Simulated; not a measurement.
The cell is a 7-atom cell of Y2CN2O2 (P-3m1) from a materials database; cell and atoms were relaxed with r2SCAN. The symmetry is P-3m1 (No. 164, trigonal); conventional cell a = 3.707 Å, c = 8.181 Å, 13.91 Å³ an atom. Y has 4 O at 2.22–2.30 Å and 3 N at 2.56 Å; C has 2 N at 1.23 Å; N has 1 C at 1.23 Å and 3 Y at 2.56 Å; O has 4 Y at 2.22–2.30 Å.

```
Y C N O
1.0
     3.70741    0.00000    0.00000
    -1.85371    3.21071    0.00000
     0.00000    0.00000    8.18120
Y C N O
2 1 2 2
Direct
  0.33333 0.66667 0.67744
  0.66667 0.33333 0.32256
  0.00000 0.00000 0.00000
  0.00000 0.00000 0.14996
  0.00000 0.00000 0.85004
  0.33333 0.66667 0.39673
  0.66667 0.33333 0.60327
```

3 runs of the program on this cell differ in the functional (and in the settings that go with it). Levels are in eV from each run's valence top; v1 is the last filled band, c1 the first empty one.

Run A, mean stress -1.1 GPa (compression positive):
```tsv
point	v5	v3	v1	c1	c2	c3
Γ	-2.43	-0.93	0.00	5.21	6.63	7.08
M	-1.78	-1.29	-0.41	6.14	6.64	7.00
K	-1.80	-1.02	-0.54	5.58	6.90	6.90
```

Run B, mean stress -1.1 GPa (compression positive):
```tsv
point	v5	v3	v1	c1	c2	c3
Γ	-2.45	-0.94	0.00	5.94	7.35	7.85
M	-1.79	-1.30	-0.42	6.89	7.40	7.76
K	-1.81	-1.04	-0.55	6.33	7.66	7.66
```

Run C, mean stress 0.0 GPa (compression positive):
```tsv
point	v5	v3	v1	c1	c2	c3
Γ	-2.22	-0.75	-0.01	4.37	5.75	6.10
M	-1.57	-1.11	-0.35	5.21	5.71	6.06
K	-1.59	-0.85	-0.50	4.63	5.98	5.98
```

**Question.** Match the runs to r2SCAN, HSE06, PBE0.

**Answer.** A is HSE06, B is PBE0, C is r2SCAN. In order of the gap: r2SCAN 4.37, HSE06 5.21, PBE0 5.94 eV. The stress vanishes for r2SCAN, which relaxed the cell.

Calculated for a static, non-magnetic cell.

Spin-orbit coupling is left out.

The program warns that its thresholds are loose for a hybrid's stress.

The meshes of the hybrids are coarse, so their gaps aren't converged to the digits shown.

Wall times with 7 atoms in the input: PBE band structure, 5.3 s; r2SCAN single point, 8.6 s; PBE relaxation, 27 s; r2SCAN relaxation, 45 s; PBE0 single point, 71 s; HSE06 single point, 72 s. They ran on 4 threads of Arm Neoverse V1. Launch command: `dft run input.yaml --threads 4 --pin off --max-ram 5529MiB --backend cpu --events-out ev --progress --plain --runs-dir out`. This isn't a like-for-like benchmark. The hosts were shared with other jobs. The program was a development build.
